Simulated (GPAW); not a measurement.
# GaSb (F-43m) in GPAW: notebook

Aim: see how the results for GaSb move with the level of theory and the settings. Levels: BEEF-vdW, vdW-DF-cx, PBE, LDA. Tasks: equation of state, band structure, one-shot levels on a semilocal density.

All numbers are computed with GPAW 26.7.0; they aren't measurements. Logs are shortened: lines on timing, memory, paths and dates and some standing lists are left out, and cuts for length are marked. The log counts tension as positive stress, the text compression.

**The experiment to reproduce.**

From a printed reference work, data compilation, for a bulk crystal of GaSb at 4.2 K: band gap 0.811 eV (direct).

How close the calculation comes is told below.

### Step 1. The crystal as given

The structure is cubic, space group F-43m (No. 216). Conventional cell: a = 6.118 Å, b = 6.118 Å, c = 6.118 Å, α = 90.00°, β = 90.00°, γ = 90.00°. Sb (site symmetry -43m) is surrounded by 4 Ga at 2.65 Å. Around Ga (site symmetry -43m) lie 4 Sb at 2.65 Å.

### Step 2. Equation of state, BEEF-vdW

File run.py:

```python
from ase.eos import EquationOfState
from ase.io import Trajectory, read
from ase.units import GPa
from gpaw import GPAW, PW

atoms = read('GaSb.xyz')

traj = Trajectory('eos.traj', 'w')
volumes, energies = [], []
for x in [0.94, 0.96, 0.98, 1.0, 1.02, 1.04, 1.06]:
    a = atoms.copy()
    a.set_cell(atoms.cell * x**(1 / 3), scale_atoms=True)
    calc = GPAW(mode=PW(600),
                xc={'name': 'BEEF-vdW', 'backend': 'libvdwxc'},
                kpts={'size': (6, 6, 6), 'gamma': True},
                occupations={'name': 'fermi-dirac', 'width': 0.05},
                nbands=18,
                convergence={'density': 1e-05, 'energy': 1e-05},
                maxiter=150,
                txt=f'eos-{x:.2f}.txt')
    a.calc = calc
    energies.append(a.get_potential_energy(force_consistent=True))
    volumes.append(a.get_volume())
    calc.write(f'eos-{x:.2f}.gpw')
    traj.write(a)
    print(f'{x:.2f} {volumes[-1]:10.4f} A^3 {energies[-1]:14.6f} eV', flush=True)

v0, e0, B = EquationOfState(volumes, energies, eos='birchmurnaghan').fit()
print(f'V0 = {v0:.4f} A^3, E0 = {e0:.6f} eV, B0 = {B / GPa:.2f} GPa')
```

File GaSb.xyz:

```xyz
2
Lattice="0.0000000000 3.0590000000 3.0590000000 3.0590000000 0.0000000000 3.0590000000 3.0590000000 3.0590000000 0.0000000000" Properties=species:S:1:pos:R:3 pbc="T T T"
Sb     4.5885000000      4.5885000000      4.5885000000
Ga     0.0000000000      0.0000000000      0.0000000000
```

Potentials or basis: GPAW PAW data sets (gpaw-data 1.2.1), pw.

Started as:

```console
> OMP_NUM_THREADS=1 python run.py
```

Log:

```text
__  _  _
 | _ |_)|_||  |
 |__||  | ||/\| - 26.7.0

Input parameters:
  mode=PW(ecut=600.0),
  convergence={'density': 1e-05, 'energy': 1e-05},
  kpts=MonkhorstPack(size=(6, 6, 6), gamma=True),
  maxiter=150,
  nbands=18,
  occupations=Occupations(name='fermi-dirac', width=0.05),
  xc=XC(name='BEEF-vdW', backend='libvdwxc')

Diagonalizing LCAO Hamiltonian
Converting LCAO to pw mode

                     Sb

       Ga

Atoms  # Å, Bohr magnetons
|   | symbol |        x |        y |        z |    initial magnetic moments |
|---|--------|----------|----------|----------|-----------------------------|
| 0 |     Sb | 4.526486 | 4.526486 | 4.526486 | ( 0.0000,  0.0000,  0.0000) |
| 1 |     Ga | 0.000000 | 0.000000 | 0.000000 | ( 0.0000,  0.0000,  0.0000) |

Unit cell  # Å
| periodic |        x |        y |        z |  lengths |    angles |
|----------|----------|----------|----------|----------|-----------|
|      yes | 0.000000 | 3.017657 | 3.017657 | 4.267612 | 60.000000 |
|      yes | 3.017657 | 0.000000 | 3.017657 | 4.267612 | 60.000000 |
|      yes | 3.017657 | 3.017657 | 0.000000 | 4.267612 | 60.000000 |

Number of symmetries: 24
Symmetry operations  # r_c * U_cc + t_c -> r_c
|    | kind |            matrix            |
|----|------|------------------------------|
|  0 |  E   |  1, 0, 0,  0, 1, 0,  0, 0, 1 |
|  1 |  σ   |  1, 0, 0,  0, 0, 1,  0, 1, 0 |
|  2 |  σ   |  1, 0,-1,  0, 1,-1,  0, 0,-1 |
|  3 |  C3  |  1, 0,-1,  0, 0,-1,  0, 1,-1 |
|  4 |  C3  |  1,-1, 0,  0,-1, 1,  0,-1, 0 |
|  5 |  σ   |  1,-1, 0,  0,-1, 0,  0,-1, 1 |
|  6 |  σ   |  0, 1, 0,  1, 0, 0,  0, 0, 1 |
|  7 |  C3  |  0, 1, 0,  0, 0, 1,  1, 0, 0 |
|  8 |  C2  |  0, 1,-1,  1, 0,-1,  0, 0,-1 |
|  9 |  S4  |  0, 1,-1,  0, 0,-1,  1, 0,-1 |
| 10 |  C3  |  0, 0, 1,  1, 0, 0,  0, 1, 0 |
| 11 |  σ   |  0, 0, 1,  0, 1, 0,  1, 0, 0 |
| 12 |  S4  |  0, 0,-1,  1, 0,-1,  0, 1,-1 |
| 13 |  C3  |  0, 0,-1,  0, 1,-1,  1, 0,-1 |
| 14 |  S4  |  0,-1, 1,  1,-1, 0,  0,-1, 0 |
| 15 |  C2  |  0,-1, 1,  0,-1, 0,  1,-1, 0 |
| 16 |  C3  |  0,-1, 0,  1,-1, 0,  0,-1, 1 |
| 17 |  S4  |  0,-1, 0,  0,-1, 1,  1,-1, 0 |
| 18 |  S4  | -1, 1, 0, -1, 0, 1, -1, 0, 0 |
| 19 |  C3  | -1, 1, 0, -1, 0, 0, -1, 0, 1 |
| 20 |  C3  | -1, 0, 1, -1, 1, 0, -1, 0, 0 |
| 21 |  S4  | -1, 0, 1, -1, 0, 0, -1, 1, 0 |
| 22 |  σ   | -1, 0, 0, -1, 1, 0, -1, 0, 1 |
| 23 |  C2  | -1, 0, 0, -1, 0, 1, -1, 1, 0 |

BZ-sampling:
  Number of BZ points: 216
  Number of IBZ points: 16

  Monkhorst-Pack size: [6, 6, 6]
  Monkhorst-Pack shift: [0.08333333333333333, 0.08333333333333333, 0.08333333333333333]

K-points  # in reciprocal-cell coordinates
|     |                                coordinates |     weight |
|-----|--------------------------------------------|------------|
|   0 | (  0.00000000,   0.00000000,   0.00000000) | 0.00462963 |
|   1 | (  0.16666667,   0.16666667,   0.00000000) | 0.02777778 |
|   2 | (  0.16666667,   0.16666667,   0.16666667) | 0.03703704 |
|   3 | (  0.33333333,   0.16666667,   0.16666667) | 0.05555556 |
|   4 | (  0.33333333,   0.33333333,  -0.33333333) | 0.05555556 |
|   5 | (  0.33333333,   0.33333333,   0.00000000) | 0.02777778 |
|   6 | (  0.33333333,   0.33333333,   0.16666667) | 0.11111111 |
|   7 | (  0.33333333,   0.33333333,   0.33333333) | 0.03703704 |
|   8 | (  0.50000000,   0.33333333,  -0.33333333) | 0.11111111 |
|   9 | (  0.50000000,   0.33333333,  -0.16666667) | 0.05555556 |
| ... |                                            |            |
|  15 | (  0.50000000,   0.50000000,   0.50000000) | 0.01851852 |

Plane wave coefficients: 1853
Cutoff: 600.0 eV

Spin-components: 1 (collinear spins)
Bands:           18
Projectors:      11
Spin-degeneracy: 2
Datatype:        complex128

Parallelization:
  kpt:    1
  domain: 1
  band:   1

Density:
  Valence electrons: 18.0
  Components: 1
  Grid points: [25 25 25]
  Charge: 0.0  # |e|

Potential:
  Grid points: [25 25 25]

species:
  Sb:
    name:    Antimony
    Z:       51.0
    valence: 15
    core:    36
    charge:  0.0  # [|e|]
    compensation charges:
      type: gauss
      rc: 0.36  # [Å]
      lmax: 2
    cutoffs:
      filter: 2.23  # [Å]
      core: 2.23  # [Å]
    projectors
    | kind |    occ | energy [eV] | rcut [Å] |
    |------|--------|-------------|----------|
    |   5s |  2.000 |     -12.815 |    1.154 |
    |   5p |  3.000 |      -4.830 |    1.233 |
    |   4d | 10.000 |     -33.514 |    1.196 |
    |    s |        |      14.396 |    1.154 |
    |    p |        |      22.381 |    1.233 |
    |    d |        |      -6.303 |    1.196 |

    Using partial waves for Sb as LCAO basis

  Ga:
    name:    Gallium
    Z:       31.0
    valence: 3
    core:    28
    charge:  0.0  # [|e|]
    compensation charges:
      type: gauss
      rc: 0.37  # [Å]
      lmax: 2
    cutoffs:
      filter: 2.06  # [Å]
      core: 4.17  # [Å]
    projectors
    | kind |    occ | energy [eV] | rcut [Å] |
    |------|--------|-------------|----------|
    |   4s |  2.000 |      -8.945 |    1.164 |
    |   4p |  1.000 |      -2.580 |    1.164 |
    |    s |        |      18.266 |    1.164 |
    |    p |        |      24.631 |    1.164 |
    |    d |        |       0.000 |    1.164 |

    Using partial waves for Ga as LCAO basis

Reference energy: -229166.229777  # eV

eigensolver:
  PPCG
  Converge bands: occupied
  niter=2

density mixing:
  MSR1-Mixer
  Pratt-step length: 0.05
  Maximum mixing coefficient: 0.75
  Old densities: 10
  SVD Regularization: 0.005
  Good broyden scale: 1.0
  Trust region scale: 1.0
  Backstep threshold: 4.0
  History deletion threshold: 6.0
  Fourier metric: weight=20.0, sigma=0.015

occupation numbers:
  Fermi-Dirac:
    width: 0.0500  # eV

poisson solver:
  ecut: 4800.0  # eV

xc functional:
  name: vdW-BEEF with libvdwxc
  Mode: serial
  Semilocal: BEEVDW with 2 nearest neighbor stencil
  Corresponding non-local functional: vdW-DF2
  Local blocksize: 50 x 50 x 50
  PAW datasets: PBE

convergence criteria:
[... 6 lines left out ...]
|iter     | |      energy | eigst |  dens |
|---------|-|-------------|-------|-------|
|iter:   1| | -251.077628 | +0.33 |       |
|iter:   2| | -251.080729 | -2.01 | -1.29 |
|iter:   3| | -251.054867 | -2.22 | -1.31 |
|iter:   4| | -251.058999 | -2.88 | -1.83 |
|iter:   5| | -251.059632 | -4.08 | -2.46 |
|iter:   6| | -251.059853 | -4.71 | -2.87 |
|iter:   7| | -251.059866 | -5.62 | -3.56 |
|iter:   8| | -251.059867c| -6.88 | -4.39 |
|iter:   9| | -251.059867c| -7.68c| -4.91 |
|iter:  10| | -251.059867c| -8.52c| -5.82c|

Converged in 10 steps
Energy contributions relative to reference atoms: (reference = -229166.229777)

Energy contributions:
  Kinetic:          46.760636
  Coulomb:         -42.521781
  Zero:              0.234144
  External:          0.000000
  Xc:             -255.532789
  Entropy:          -0.000151
  Spinorbit:         0.000000
  ----------------------------
  Free energy:    -251.059942
  Extrapolated:   -251.059867

dipole moment: (-10.798059, -10.798059, -10.798059)  # |e|*Ang

Fermi level: 5.452
Eigenvalues  # (at kpt = [0.000, 0.000, 0.000])
| band index |      eig [eV] | occ [0-2] |
|------------|---------------|-----------|
|          0 |       -24.260 |     2.000 |
|          1 |       -24.260 |     2.000 |
|          2 |       -24.260 |     2.000 |
|          3 |       -24.244 |     2.000 |
|          4 |       -24.244 |     2.000 |
|          5 |        -6.465 |     2.000 |
|          6 |         5.223 |     1.980 |
|          7 |         5.223 |     1.980 |
|          8 |         5.223 |     1.980 |
|          9 |         5.636 |     0.049 |
|         10 |         8.038 |     0.000 |
|         11 |         8.038 |     0.000 |
|         12 |         8.038 |     0.000 |
|         13 |        11.208 |     0.000 |
|         14 |        13.990 |     0.000 |
|         15 |        13.990 |     0.000 |
|         16 |        14.866 |     0.000 |
|         17 |        14.866 |     0.000 |

Gap: 0.414 eV
Transition (v -> c):
  (s=0, k=0, n=8, [0.00, 0.00, 0.00]) -> (s=0, k=0, n=9, [0.00, 0.00, 0.00])
No difference between direct/indirect transitions
# Writing to eos-0.96.gpw (mode='')
```

Wall time 98 s (1 thread of Intel Xeon Platinum 8259CL at 2.50GHz (Skylake/Cascade Lake), shared host); peak memory 0.3 GiB.

Results:

```
Equilibrium volume : 30.88 Å³/atom (rough: see the caveat)
Bulk modulus       : 39 GPa (rough)
```

Energy against volume, from the lowest point:
```
volume (Å³/atom)  energy (meV/atom)
          26.907              81.77
          27.480              56.87
          28.052              37.32
          28.625              22.40
          29.197              11.33
          29.770               3.94
          30.342               0.00
```

Caveat: the minimum lies near or beyond the end of the volumes run; the PAW data sets were made with another functional, which shifts forces and pressure a little. The run has no spin-orbit coupling, so splittings on Sb are missing.

### Step 3. Equation of state, vdW-DF-cx

run.py: that of step 2 with these lines changed.

```diff
@@ -5,3 +5,3 @@
 
-atoms = read('GaSb.xyz')
+atoms = read('GaSb.cif')
 
@@ -13,3 +13,3 @@
     calc = GPAW(mode=PW(600),
-                xc={'name': 'BEEF-vdW', 'backend': 'libvdwxc'},
+                xc={'name': 'vdW-DF-cx', 'backend': 'libvdwxc'},
                 kpts={'size': (6, 6, 6), 'gamma': True},
```

File GaSb.cif:

```cif
data_GaSb
_cell_length_a 4.32607929
_cell_length_b 4.32607929
_cell_length_c 4.32607929
_cell_angle_alpha 60.00000000
_cell_angle_beta 60.00000000
_cell_angle_gamma 60.00000000
_space_group_name_H-M_alt 'P1'
_space_group_name_Hall 'P 1'
_space_group_IT_number 1
loop_
_space_group_symop_operation_xyz
'x,y,z'
loop_
_atom_site_label
_atom_site_type_symbol
_atom_site_symmetry_multiplicity
_atom_site_Wyckoff_symbol
_atom_site_fract_x
_atom_site_fract_y
_atom_site_fract_z
_atom_site_occupancy
Sb1 Sb 1 a 0.7500000000 0.7500000000 0.7500000000 1
Ga1 Ga 1 a 0.0000000000 0.0000000000 0.0000000000 1
```

Potentials or basis: GPAW PAW data sets (gpaw-data 1.2.1), pw.

Started as:

```console
> OMP_NUM_THREADS=1 python run.py
```

Wall time 79 s (1 thread of Intel Xeon Platinum 8259CL at 2.50GHz (Skylake/Cascade Lake), shared host); peak memory 0.37 GiB.

Results (log left out):

* Equilibrium volume: 29.21 Å³/atom
* Bulk modulus: 48 GPa
* Pressure derivative of the bulk modulus: 5.0 (rough: it moves with the points fitted)

Energy against volume, from the lowest point:
| volume (Å³/atom) | energy (meV/atom) |
| --- | --- |
| 26.907 | 31.84 |
| 27.480 | 17.13 |
| 28.052 | 7.41 |
| 28.625 | 1.95 |
| 29.197 | 0.00 |
| 29.770 | 1.47 |
| 30.342 | 6.12 |

Caveat: the PAW data sets were made with another functional, which shifts forces and pressure a little. Spin-orbit coupling is left out, which matters for the levels of Sb.

(Part 1 of 2 ends here.)
